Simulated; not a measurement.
A calculation with the unnamed code. Plane-wave DFT: an element X is put into a periodic supercell of the crystal below and the atoms relax. X is one of the candidates, and is told by the neutral defect's formation energy over the elements (uncorrected), its moments where the run had spin, and its relaxed neighbours, eight at most.

```
cell
1.0
     0.0000    3.3100    3.3100
     3.3100    0.0000    3.3100
     3.3100    3.3100    0.0000
Cd Te
1 1
Direct
  0.0000 0.0000 0.0000
  0.2500 0.2500 0.2500
```

host atoms in supercell: 32
functional: PBE
wave cutoff: 420 eV
k mesh: 2, 2, 2
k shift: 0.5, 0.5, 0.5 mesh steps
gaussian smearing: 0.02 eV
start displacement: 0 angstrom
electrons started on: no chosen atoms
candidate elements: N, Al, S, Cl, Se, Y
found formation energy: -0.134 eV
found largest move from host sites: 0.233 angstrom

```json
{"supercell vector": "A", "supercell times a (host cell vectors)": "1", "supercell times b (host cell vectors)": "1", "supercell times c (host cell vectors)": "1"}
{"supercell vector": "B", "supercell times a (host cell vectors)": "1", "supercell times b (host cell vectors)": "-3", "supercell times c (host cell vectors)": "1"}
{"supercell vector": "C", "supercell times a (host cell vectors)": "1", "supercell times b (host cell vectors)": "1", "supercell times c (host cell vectors)": "-3"}
```

```tsv
change element	change kind	change place a (host cell vectors)	change place b (host cell vectors)	change place c (host cell vectors)
X	on Te	0.25	0.25	0.25
```

```tsv
found neighbour element	found neighbour distance (angstrom)
Cd	2.633
Cd	2.633
Cd	2.633
Cd	2.633
```

Which element is X?

S.

Caveats: the atoms kept the symmetry of the start, so a distorted state could lie lower; the supercell is small.

Timing: 4 timed runs behind this (inputs of 2 to 32 atoms) took 1.8 to 97 s of wall time each, on 8 threads of Arm Neoverse V1. Of these: PBE cell relaxation (2 atoms), 2.3 s; PBE single point (32 atoms), 23 s; PBE relaxation (32 atoms), 97 s. Launch command: `dft run input.yaml --threads 8 --pin off --max-ram 16384MiB --backend cpu --events-out ev --progress --plain --runs-dir out`. This isn't a like-for-like benchmark. The machines were shared, so the times are rough. The program was a development build.
